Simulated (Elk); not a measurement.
# PbS (Galena) (Fm-3m) in Elk: a series of runs

The runs below take PbS (Galena) through equation of state, with PBEsol.

All numbers are computed with Elk 11.2.3 (patched build); they aren't measurements. Logs are shortened: lines on timing, memory, paths and dates and some standing lists are left out, and cuts for length are marked.

## (1) Starting point

Symmetry: Fm-3m, No. 225, cubic system. Conventional cell: a = 5.931 Å, b = 5.931 Å, c = 5.931 Å, α = 90.00°, β = 90.00°, γ = 90.00°. Around Pb (site symmetry m-3m) lie 6 S at 2.97 Å. Around S (site symmetry m-3m) lie 6 Pb at 2.97 Å.

## (2) Equation of state, PBEsol, 24.52 Å³/atom (volume scaled by 0.94)

elk.in reads:

```
tasks
  0

xctype
  22

rgkmax
  10.0

gmaxvr
  20.0

lmaxapw
  10

lmaxo
  8

nrmtscf
  1.5

nxlo
  2

lorbcnd
  .true.

nempty
  8

epspot
  1e-06

epsengy
  1e-05

maxscl
  120

stype
  3

swidth
  0.001837466

tforce
  .true.

sppath
  './'

avec
  0.00000000000 5.49004651380 5.49004651380
  5.49004651380 0.00000000000 5.49004651380
  5.49004651380 5.49004651380 0.00000000000

atoms
  2
  'Pb.in'
  1
  0.0000000000 0.0000000000 0.0000000000   0.000 0.000 0.000
  'S.in'
  1
  0.5000000000 0.5000000000 0.5000000000   0.000 0.000 0.000

ngridk
  8 8 8
```

Pb.in reads:

```
 'Pb'                                       : spsymb
 'lead'                                     : spname
  -82.0000                                  : spzn
   377702.4943                              : spmass
  0.220863E-06    2.8000    53.2955    700    : rminsp, rmt, rmaxsp, nrmt
  24                                        : nstsp
   1   0   1   2.00000  T                   : nsp, lsp, ksp, occsp, spcore
   2   0   1   2.00000  T
   2   1   1   2.00000  T
   2   1   2   4.00000  T
   3   0   1   2.00000  T
   3   1   1   2.00000  T
   3   1   2   4.00000  T
   3   2   2   4.00000  T
   3   2   3   6.00000  T
   4   0   1   2.00000  T
   4   1   1   2.00000  T
   4   1   2   4.00000  T
   4   2   2   4.00000  T
   4   2   3   6.00000  T
   4   3   3   6.00000  T
   4   3   4   8.00000  T
   5   0   1   2.00000  T
   5   1   1   2.00000  T
   5   1   2   4.00000  T
   5   2   2   4.00000  F
   5   2   3   6.00000  F
   6   0   1   2.00000  F
   6   1   1   1.00000  F
   6   1   2   1.00000  F
   1                                        : apword
    0.1500   0  F                           : apwe0, apwdm, apwve
   0                                        : nlx
   5                                        : nlorb
   0   2                                    : lorbl, lorbord
    0.1500   0  F                           : lorbe0, lorbdm, lorbve
    0.1500   1  F
   1   2                                    : lorbl, lorbord
    0.1500   0  F                           : lorbe0, lorbdm, lorbve
    0.1500   1  F
   2   2                                    : lorbl, lorbord
    0.1500   0  F                           : lorbe0, lorbdm, lorbve
    0.1500   1  F
   2   2                                    : lorbl, lorbord
    0.1500   0  F                           : lorbe0, lorbdm, lorbve
   -0.7322   0  T
   0   2                                    : lorbl, lorbord
    0.1500   0  F                           : lorbe0, lorbdm, lorbve
   -0.4439   0  T
```

S.in reads:

```
 'S'                                        : spsymb
 'sulphur'                                  : spname
  -16.0000                                  : spzn
   58450.91931                              : spmass
  0.500000E-06    2.2000    35.5775    400    : rminsp, rmt, rmaxsp, nrmt
   7                                        : nstsp
   1   0   1   2.00000  T                   : nsp, lsp, ksp, occsp, spcore
   2   0   1   2.00000  T
   2   1   1   2.00000  T
   2   1   2   4.00000  T
   3   0   1   2.00000  F
   3   1   1   2.00000  F
   3   1   2   2.00000  F
   1                                        : apword
    0.1500   0  F                           : apwe0, apwdm, apwve
   0                                        : nlx
  4    : nlorb
   0   2                                    : lorbl, lorbord
    0.1500   0  F                           : lorbe0, lorbdm, lorbve
    0.1500   1  F
   1   2                                    : lorbl, lorbord
    0.1500   0  F                           : lorbe0, lorbdm, lorbve
    0.1500   1  F
   0   2                                    : lorbl, lorbord
    0.1500   0  F                           : lorbe0, lorbdm, lorbve
   -0.6346   0  T
   2   2
    0.3000   0  F
    0.3000   1  F
```

Potentials or basis: APW+lo converged.

Command:

```sh
$ OMP_NUM_THREADS=2 elk
```

INFO.OUT:

```text
┌─────────────────────────┐
│ Elk code version 11.2.3 │
└─────────────────────────┘

All units are atomic (Hartree, Bohr, etc.)

┌─────────────────────────────────────────────────┐
│ Ground-state run starting from atomic densities │
└─────────────────────────────────────────────────┘

Lattice vectors :
   0.000000000       5.490046514       5.490046514
   5.490046514       0.000000000       5.490046514
   5.490046514       5.490046514       0.000000000

Reciprocal lattice vectors :
 -0.5722342508      0.5722342508      0.5722342508
  0.5722342508     -0.5722342508      0.5722342508
  0.5722342508      0.5722342508     -0.5722342508

Unit cell volume      :    330.9467097
Brillouin zone volume :   0.7495170860

Muffin-tin inner radius fraction :   0.1000000000E-01

Nuclei treated as point charges

Species : 1 (Pb)
 parameters loaded from : Pb.in
 name : lead
 nuclear charge    :   -82.00000000
 electronic charge :    82.00000000
 atomic mass :    377702.4943
 muffin-tin radius :    2.800000000
 number of radial points in muffin-tin :   1049
 inner part over the whole radius :   0.9991470427E-02
 number on inner part of muffin-tin    :    761
 approximate nuclear radius :   0.1047603524E-03
 number of mesh points to nuclear radius :    412
 atomic positions (lattice), magnetic fields (Cartesian) :
  1 :   0.00000000  0.00000000  0.00000000    0.00000000  0.00000000  0.00000000

Species : 2 (S)
 parameters loaded from : S.in
 name : sulphur
 nuclear charge    :   -16.00000000
 electronic charge :    16.00000000
 atomic mass :    58450.91931
 muffin-tin radius :    2.200000000
 number of radial points in muffin-tin :    597
 inner part over the whole radius :   0.9945282708E-02
 number on inner part of muffin-tin    :    422
 approximate nuclear radius :   0.6195814986E-04
 number of mesh points to nuclear radius :    199
 atomic positions (lattice), magnetic fields (Cartesian) :
  1 :   0.50000000  0.50000000  0.50000000    0.00000000  0.00000000  0.00000000

Total number of atoms per unit cell :    2
Total muffin-tin volume :    136.5545607
 ratio of muffin-tin to unit cell volume :   0.4126179735

Spin treatment :
 spin-unpolarised

Number of Bravais lattice symmetries :   48
Number of crystal symmetries         :   48
Crystal has inversion symmetry
Real symmetric eigensolver will be used

k-point grid :      8     8     8
k-point offset :    0.000000000       0.000000000       0.000000000
k-point set is reduced with full crystal symmetry group
Total number of k-points :       29

Muffin-tin radius times maximum |G+k| :    10.00000000
 using average radius
Maximum |G+k| for APW functions       :    4.000000000
Maximum (1/2)|G+k|²                   :    8.000000000
Maximum |G| for potential and density :    20.00000000
Constant for pseudocharge density :   14
 order of it for each species :   21  21
 order of it for pair densities of each species (exact exchange by exxq0 0: 23) :   21  15
Radial integration step length :    1

G-vector grid sizes :     50    50    50
Number of G-vectors :    44735

Maximum angular momentum used for
 APW functions            :   10
 outer part of muffin-tin :    8
 inner part of muffin-tin :    2

Total nuclear charge    :   -98.00000000
Total core charge       :    78.00000000
Total valence charge    :    20.00000000
Total excess charge     :    0.000000000
Total electronic charge :    98.00000000

Effective Wigner radius, rₛ :   0.9307101729

Number of empty states         :     16
Total number of valence states :     27
Total number of core states    :     78

Conduction state local-orbitals added automatically
Third-order local-orbitals added for an l without core states : F
Total number of local-orbitals :    219

Exchange-correlation functional :     22     0     0
 PBEsol, Phys. Rev. Lett. 100, 136406 (2008)
 gradient requirement :    1
 generalised gradient approximation (GGA)

Smearing type :    3
[... 16 lines left out ...]

Energies :
 Fermi                       :     0.82603358570092E-01
 sum of occupied eigenvalues :     -13174.414194633
 electron kinetic            :      24760.455568315
 core electron kinetic       :      24618.038754537
 Coulomb                     :     -45672.955931933
 Coulomb potential           :     -37388.545071611
 nuclear-nuclear             :     -1587.5000457430
 electron-nuclear            :     -50804.983401813
 Madelung                    :     -26978.683396127
 xc potential                :     -546.32469133731
 exchange                    :     -403.33376341525
 correlation                 :     -6.3858780646381
 electron entropic           :    -0.69117834592309E-05
 total energy                :     -21322.220012009

Density of states at Fermi energy :   0.4298584092
 (states/Hartree/unit cell)

Estimated indirect band gap :   0.1332299144E-01
 from k-point 5 to k-point 5
Estimated direct band gap   :   0.1332299144E-01
 at k-point 5

Charges :
[... 15 lines left out ...]
└─────────────────┘

Energies :
 Fermi                       :     0.84071641363033E-01
 sum of occupied eigenvalues :     -13174.348818891
 electron kinetic            :      24759.842107550
 core electron kinetic       :      24617.522940476
 Coulomb                     :     -45672.984759668
 Coulomb potential           :     -37388.456757958
 nuclear-nuclear             :     -1587.5000457430
 electron-nuclear            :     -50805.126511359
 Madelung                    :     -26978.756380689
 xc potential                :     -545.73416848280
 exchange                    :     -403.33337842102
 correlation                 :     -6.3859670420880
 electron entropic           :    -0.73825512957956E-05
 total energy                :     -21322.862004963

Density of states at Fermi energy :   0.4666802286
 (states/Hartree/unit cell)

Estimated indirect band gap :   0.1300366068E-01
 from k-point 5 to k-point 5
Estimated direct band gap   :   0.1300366068E-01
 at k-point 5

Charges :
 core                        :    78.00000000
 valence                     :    20.00000000
 interstitial                :    3.150988773
 muffin-tins (core leakage)
  species : 1 (Pb)
   atom 1                    :    80.07747337     (  0.1244098707E-02)
  species : 2 (S)
   atom 1                    :    14.77153786     (  0.6857043970E-04)
 total in muffin-tins        :    94.84901123
 total calculated charge     :    97.99859361
 total charge                :    98.00000000
 error                       :   0.1406391875E-02

RMS change in Kohn-Sham potential (target) :   0.2623312869     (  0.1000000000E-05)
Absolute change in total energy (target)   :   0.6419929534     (  0.1000000000E-04)

[... 14 loops left out; their totals and residuals stand in TOTENERGY.OUT and RMSDVS.OUT ...]

┌──────────────────┐
│ Loop number : 17 │
└──────────────────┘

Energies :
 Fermi                       :     0.23704310674374
 sum of occupied eigenvalues :     -13162.370648697
 electron kinetic            :      24761.508427713
 core electron kinetic       :      24617.984823966
 Coulomb                     :     -45673.479355811
 Coulomb potential           :     -37384.434070040
 nuclear-nuclear             :     -1587.5000457430
 electron-nuclear            :     -50809.857446209
 Madelung                    :     -26981.262320791
 xc potential                :     -539.44500636934
 exchange                    :     -403.30497550821
 correlation                 :     -6.3897415339476
 electron entropic           :    -0.39808858619079E-04
 total energy                :     -21321.665684949

Density of states at Fermi energy :    4.251884297
 (states/Hartree/unit cell)

Estimated indirect band gap :   0.2720252018E-04
 from k-point 5 to k-point 5
Estimated direct band gap   :   0.2720252018E-04
 at k-point 5

Charges :
 core                        :    78.00000000
 valence                     :    20.00000000
 interstitial                :    3.256341065
 muffin-tins (core leakage)
  species : 1 (Pb)
   atom 1                    :    80.26818494     (  0.1190034716E-02)
  species : 2 (S)
   atom 1                    :    14.47547399     (  0.6920813597E-04)
 total in muffin-tins        :    94.74365893
 total calculated charge     :    97.99866882
 total charge                :    98.00000000
 error                       :   0.1331179881E-02

RMS change in Kohn-Sham potential (target) :   0.5975926957E-08 (  0.1000000000E-05)
Absolute change in total energy (target)   :   0.3791701602E-05 (  0.1000000000E-04)

Convergence targets achieved

┌──────────────────┐
│ Loop number : 18 │
└──────────────────┘

Energies :
 Fermi                       :     0.23704310586784
 sum of occupied eigenvalues :     -13162.370648841
 electron kinetic            :      24761.508427515
 core electron kinetic       :      24617.984823779
 Coulomb                     :     -45673.479355753
 Coulomb potential           :     -37384.434069995
 nuclear-nuclear             :     -1587.5000457430
 electron-nuclear            :     -50809.857446139
 Madelung                    :     -26981.262320755
 xc potential                :     -539.44500636078
 exchange                    :     -403.30497550713
 correlation                 :     -6.3897415339383
 electron entropic           :    -0.39808858611179E-04
 total energy                :     -21321.665685088

Density of states at Fermi energy :    4.251884296
 (states/Hartree/unit cell)

Estimated indirect band gap :   0.2720280985E-04
 from k-point 5 to k-point 5
Estimated direct band gap   :   0.2720280985E-04
 at k-point 5

Charges :
 core                        :    78.00000000
 valence                     :    20.00000000
 interstitial                :    3.256341066
 muffin-tins (core leakage)
  species : 1 (Pb)
   atom 1                    :    80.26818494     (  0.1190034717E-02)
  species : 2 (S)
   atom 1                    :    14.47547399     (  0.6920813377E-04)
 total in muffin-tins        :    94.74365893
 total calculated charge     :    97.99866882
 total charge                :    98.00000000
 error                       :   0.1331179879E-02

┌──────────────────────────────┐
│ Self-consistent loop stopped │
└──────────────────────────────┘

Warning : core states of species 1 leak from the muffin-tin :   0.1190034717E-02

Wrote STATE.OUT

Warning : forces can be off the total's slope at a low rgkmax or by a GGA

Forces :
 species :    1 (Pb)
  atom :    1
   Hellmann-Feynman          :     0.00000000    0.00000000    0.00000000
   IBS                       :    -0.00000000   -0.00000000   -0.00000000
   total force               :    -0.00000000    0.00000000    0.00000000
   total magnitude           :     0.00000000
 species :    2 (S)
  atom :    1
   Hellmann-Feynman          :    -0.00000000    0.00000000    0.00000000
   IBS                       :     0.00000000   -0.00000000   -0.00000000
   total force               :     0.00000000   -0.00000000   -0.00000000
   total magnitude           :     0.00000000
```

Wall time 40 s (2 threads of AMD EPYC 7R43 (Zen 3), shared host); peak memory 0.2 GiB.

Results:

```yaml
Free_energy: -580192.0804 eV
Band_gap_on_the_k_mesh: 0.00 eV, direct
```

Caveat: spin-orbit coupling is left out, which as a rule narrows the gap of such compounds by several tenths of an eV; some core charge leaks from the spheres.

## (3) Equation of state, PBEsol, 25.04 Å³/atom (volume scaled by 0.96)

elk.in, as its differences from that of step 2:

```diff
@@ -52,5 +52,5 @@
 avec
-  0.00000000000 5.49004651380 5.49004651380
-  5.49004651380 0.00000000000 5.49004651380
-  5.49004651380 5.49004651380 0.00000000000
+  0.00000000000 5.52871008713 5.52871008713
+  5.52871008713 0.00000000000 5.52871008713
+  5.52871008713 5.52871008713 0.00000000000
```

Pb.in is that of step 2.

S.in is that of step 2.

Potentials or basis: APW+lo converged.

Command:

```sh
$ OMP_NUM_THREADS=2 elk
```

Wall time 45 s (2 threads of AMD EPYC 7R43 (Zen 3), shared host); peak memory 0.18 GiB.

It converged, with:

```
Free energy            : -580192.0958 eV
Band gap on the k mesh : 0.09 eV, direct
```

Caveat: spin-orbit coupling is left out, which as a rule narrows the gap of such compounds by several tenths of an eV; some core charge leaks from the spheres.

## (4) Equation of state, PBEsol, 25.56 Å³/atom (volume scaled by 0.98)

elk.in, as its differences from that of step 3:

```diff
@@ -52,5 +52,5 @@
 avec
-  0.00000000000 5.52871008713 5.52871008713
-  5.52871008713 0.00000000000 5.52871008713
-  5.52871008713 5.52871008713 0.00000000000
+  0.00000000000 5.56684032703 5.56684032703
+  5.56684032703 0.00000000000 5.56684032703
+  5.56684032703 5.56684032703 0.00000000000
```

Pb.in is that of step 3.

S.in is that of step 3.

Command:

```sh
$ OMP_NUM_THREADS=2 elk
```

Run time: 44 s. Hardware: 2 threads of AMD EPYC 7R43 (Zen 3), shared host; peak memory 0.21 GiB.

The run converged. Its results:

| Quantity | Value |
| --- | --- |
| Free energy | -580192.1024 eV |
| Band gap on the k mesh | 0.17 eV, direct |

Caveat: spin-orbit coupling is left out, which as a rule narrows the gap of such compounds by several tenths of an eV; some core charge leaks from the spheres.

## (5) Equation of state, PBEsol, 26.09 Å³/atom

elk.in, as its differences from that of step 4:

```diff
@@ -52,5 +52,5 @@
 avec
-  0.00000000000 5.56684032703 5.56684032703
-  5.56684032703 0.00000000000 5.56684032703
-  5.56684032703 5.56684032703 0.00000000000
+  0.00000000000 5.60445525411 5.60445525411
+  5.60445525411 0.00000000000 5.60445525411
+  5.60445525411 5.60445525411 0.00000000000
```

Pb.in is that of step 4.

S.in is that of step 4.

Command:

```sh
$ OMP_NUM_THREADS=2 elk
```

Run time: 49 s. Hardware: 2 threads of AMD EPYC 7R43 (Zen 3), shared host; peak memory 0.22 GiB.

It converged, with:

| Item | Value |
| --- | --- |
| Free energy | -580192.1009 eV |
| Band gap on the k mesh | 0.25 eV, direct |

Caveat: spin-orbit coupling is left out, which as a rule narrows the gap of such compounds by several tenths of an eV; some core charge leaks from the spheres.

## (6) Equation of state, PBEsol, 26.61 Å³/atom (volume scaled by 1.02)

elk.in, as its differences from that of step 5:

```diff
@@ -52,5 +52,5 @@
 avec
-  0.00000000000 5.60445525411 5.60445525411
-  5.60445525411 0.00000000000 5.60445525411
-  5.60445525411 5.60445525411 0.00000000000
+  0.00000000000 5.64157193354 5.64157193354
+  5.64157193354 0.00000000000 5.64157193354
+  5.64157193354 5.64157193354 0.00000000000
```

Pb.in is that of step 5.

S.in is that of step 5.

Potentials or basis: APW+lo converged.

Command:

```sh
$ OMP_NUM_THREADS=2 elk
```

It took 53 s on 2 threads of AMD EPYC 7R43 (Zen 3), shared host; peak memory 0.2 GiB.

Results (log left out):

```yaml
Free_energy: -580192.0921 eV
Band_gap_on_the_k_mesh: 0.32 eV, direct
```

Caveat: spin-orbit coupling is left out, which as a rule narrows the gap of such compounds by several tenths of an eV; some core charge leaks from the spheres.

## (7) Equation of state, PBEsol, 27.13 Å³/atom (volume scaled by 1.04)

elk.in, as its differences from that of step 6:

```diff
@@ -52,5 +52,5 @@
 avec
-  0.00000000000 5.64157193354 5.64157193354
-  5.64157193354 0.00000000000 5.64157193354
-  5.64157193354 5.64157193354 0.00000000000
+  0.00000000000 5.67820654403 5.67820654403
+  5.67820654403 0.00000000000 5.67820654403
+  5.67820654403 5.67820654403 0.00000000000
```

Pb.in is that of step 6.

S.in is that of step 6.

Command:

```sh
$ OMP_NUM_THREADS=2 elk
```

It took 48 s on 2 threads of AMD EPYC 7R43 (Zen 3), shared host; peak memory 0.21 GiB.

Results (log left out):

| Quantity | Value |
| --- | --- |
| Free energy | -580192.0766 eV |
| Band gap on the k mesh | 0.39 eV, direct |

Caveat: spin-orbit coupling is left out, which as a rule narrows the gap of such compounds by several tenths of an eV; some core charge leaks from the spheres.

## (8) Equation of state, PBEsol, 27.65 Å³/atom (volume scaled by 1.06)

elk.in, as its differences from that of step 7:

```diff
@@ -52,5 +52,5 @@
 avec
-  0.00000000000 5.67820654403 5.67820654403
-  5.67820654403 0.00000000000 5.67820654403
-  5.67820654403 5.67820654403 0.00000000000
+  0.00000000000 5.71437443978 5.71437443978
+  5.71437443978 0.00000000000 5.71437443978
+  5.71437443978 5.71437443978 0.00000000000
```

Pb.in is that of step 7.

S.in is that of step 7.

Command:

```sh
$ OMP_NUM_THREADS=2 elk
```

Wall time 59 s (2 threads of AMD EPYC 7R43 (Zen 3), shared host); peak memory 0.21 GiB.

It converged, with:

```yaml
Free_energy: -580192.0553 eV
Band_gap_on_the_k_mesh: 0.45 eV, direct
```

Caveat: spin-orbit coupling is left out, which as a rule narrows the gap of such compounds by several tenths of an eV; some core charge leaks from the spheres.

## (9) Equation of state, PBEsol

Potentials or basis: APW+lo converged.

This step only gathers the single runs of the series.

What came out:

```yaml
Equilibrium_volume: 25.72 Å³/atom
Bulk_modulus: 59 GPa
Pressure_derivative_of_the_bulk_modulus: 4.0
```

Energy against volume, from the lowest point:
```tsv
volume (Å³/atom)	energy (meV/atom)
24.521	11.00
25.042	3.28
25.564	0.00
26.086	0.75
26.607	5.16
27.129	12.87
27.651	23.53
```
